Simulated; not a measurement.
# CO2 with Se replacing O: Gradients around a point defect

Defect: Se replacing O, neutral cell, 48 atoms; a supercell of CO2 (space group Pa-3) built from a Materials Project structure (computed, not necessarily an observed phase), with the ions relaxed around the defect (PBE).

```cif
data_C16SeO31
_symmetry_space_group_name_H-M 'R3:H'
_symmetry_Int_Tables_number 146
_cell_length_a 15.5481
_cell_length_b 15.5481
_cell_length_c 9.5212
_cell_angle_alpha 90.000
_cell_angle_beta 90.000
_cell_angle_gamma 120.000
loop_
_atom_site_label
_atom_site_type_symbol
_atom_site_symmetry_multiplicity
_atom_site_Wyckoff_symbol
_atom_site_fract_x
_atom_site_fract_y
_atom_site_fract_z
C1 C 3 a 0.0000 0.0000 0.9607
C2 C 9 b 0.6711 0.8342 0.3334
C5 C 9 b 0.9115 0.8218 0.3494
C6 C 9 b 0.9142 0.3313 0.3284
C7 C 9 b 0.0851 0.1710 0.6632
C8 C 9 b 0.4149 0.3392 0.3326
Se Se 3 a 0.0000 0.0000 0.1388
O18 O 9 b 0.6659 0.8306 0.4558
O21 O 9 b 0.0042 0.1363 0.6202
O22 O 9 b 0.3335 0.2933 0.2910
O23 O 9 b 0.8304 0.7822 0.3062
O24 O 9 b 0.8339 0.2889 0.2822
O33 O 3 a 0.0000 0.0000 0.8382
O34 O 9 b 0.3431 0.1713 0.5444
O37 O 9 b 0.9929 0.8627 0.3921
O38 O 9 b 0.9944 0.3735 0.3750
O39 O 9 b 0.1660 0.2054 0.7061
O40 O 9 b 0.4962 0.3849 0.3742
```

One atom of each set is listed; the run and its k-mesh use a cell of 48 atoms with edges of 9.52, 9.52, 9.52 Å.

Computed with an electronic-structure code: DFT, PBE, plane waves and PAW, scalar-relativistic, 420 eV cutoff, Γ-centred 3×3×3 k-points, Fermi–Dirac smearing 0.01 eV.

V_zz is the principal component of the electric field gradient with the largest magnitude, η = (V_xx − V_yy)/V_zz and C_Q = eQV_zz/h.

Moments used: Q(17O) = -25.58 mb. A dash for C_Q marks nuclei without such a moment.

The last gradient column comes from a run on the pure host: its own cell of 12 atoms at the same lattice, PBE, 5×5×5 k-points, ions relaxed with PBE. Small differences can come from the two k-meshes.

(1) List the sites by distance from the defect with their parameters.

## Answers

(1) The run is not spin-polarised.

```csv
site,atoms alike,distance (Å),to the next image (Å),V_zz (10²¹ V/m²),η,C_Q (MHz),V_zz (η) in the pure host
Se,1,0.00,9.52,47.0,0.00,–,O 7.18 (0.00)
C1,1,1.70,7.83,-3.38,0.00,–,-2.94 (0.00)
O33,1,2.86,6.66,2.77,0.00,-1.71,7.18 (0.00)
C5,3,3.13,6.68,-2.94,0.02,–,-2.94 (0.00)
O37,3,3.19,7.23,7.30,0.05,-4.52,7.18 (0.00)
O40,3,3.27,7.32,6.99,0.01,-4.32,7.18 (0.00)
O39,3,5.06,6.15,7.18,0.02,-4.44,7.18 (0.00)
C7,3,5.08,5.50,-2.93,0.01,–,-2.94 (0.00)
O18,3,5.42,5.58,7.13,0.00,-4.41,7.18 (0.00)
```

The nearest sites are listed, then the nearest (where missing) and the farthest of each element, and those where the tensor moves most: 9 of 18 sites, with |V_zz| up to 7.28 on the others.

Against the pure host, among the host's own atoms, the gradient tensor moves most on O33 at 2.86 Å, by 4.41 along its most changed direction (V_zz from 7.18 to 2.77); on O18, the farthest listed (5.42 Å), it moves by 0.62.

The impurity has 1 C at 1.70 Å.

The defect repeats with the cell of 48 atoms, so it feels its images. C7 and O18 lie about as near to a second image as to the first, so V_zz and η there (zeros too) aren't those beside a lone defect. The relaxation keeps the site symmetry 3 of the start, so the impurity can move only along its axis; a start off the site could end lower.

Cost: of two timed runs behind this (inputs of 12 to 48 atoms), the shorter needed 8.9 s of wall time and the longer 7.9 min, on one thread of Arm Neoverse V2. Launch command: `dft run input.yaml --threads 1 --pin off --max-ram 3072MiB --backend cpu --events-out ev --progress --plain --runs-dir out`. The machines were shared, and the program was a development build.
